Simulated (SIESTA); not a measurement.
CrSe2 under changes of volume

One of the cells (41.345 Å³/atom); the others are scaled copies at fixed shape and fractional positions:

```
CELL_PARAMETERS angstrom
3.01601 -1.74034 0.00000
3.01601 1.74034 0.00000
-0.96001 0.00000 11.81537
ATOMIC_POSITIONS crystal
Se 0.31327 0.31327 0.87295
Se 0.68673 0.68673 0.12705
Cr 0.00000 0.00000 0.00000
```

| Quantity | Value |
| --- | --- |
| Program | SIESTA 5.4.2 |
| Functional | PBE |
| Potentials or basis | PseudoDojo 0.4 standard (PBE files) |
| Basis | DZP (energy shift 0.003 Ry; two zetas on semicore shells) |
| Grid cutoff | 800 Ry |
| Energy shift | 0.003 Ry |
| k mesh | 9 × 9 × 3 |
| Occupations | fermi-dirac, width 0.05 eV |
| Spin | collinear spin, ferromagnetic start |
| Starting moments | [0.0, 0.0, 3.0] μB |

```tsv
volume (Å³/atom)	energy over the lowest point (meV/atom)	largest force (eV/Å)
38.102	?	?
38.913	23.75	0.778
39.724	10.99	0.535
41.345	0.00	0.111
42.156	0.78	0.077
42.966	5.18	0.248
```

Question: What does the run at 38.102 Å³/atom give?

Answer: Energy over the lowest point 41.88 meV/atom; largest force 1.044 eV/Å.

Worked out: A Birch-Murnaghan fit of order 3 (a polynomial in V^(-2/3)) to the other rows has its minimum at 41.58 Å³/atom with B0 = V·E''(V) = 40 GPa and B' = 4.5 at fixed shape and positions, which overstates the stiffness. It gives 42.10 meV/atom at 38.102 Å³/atom, against the run's 41.88.

Energies are extrapolated to zero smearing.

Caveats: the basis of atomic orbitals isn't converged, which shifts pressures, moduli and gaps; only a ferromagnetic start was run, and an antiferromagnetic order may lie lower in energy.

Cost: 6 timed runs behind this (PBE single point; inputs of 3 atoms) took 1.9 to 2.2 min of wall time each (median 2 min), on one thread of Arm Neoverse V1. Launch command of the longest: `siesta < CrSe2.fdf > CrSe2.out 2>&1`. The hosts were shared, so the times are rough.
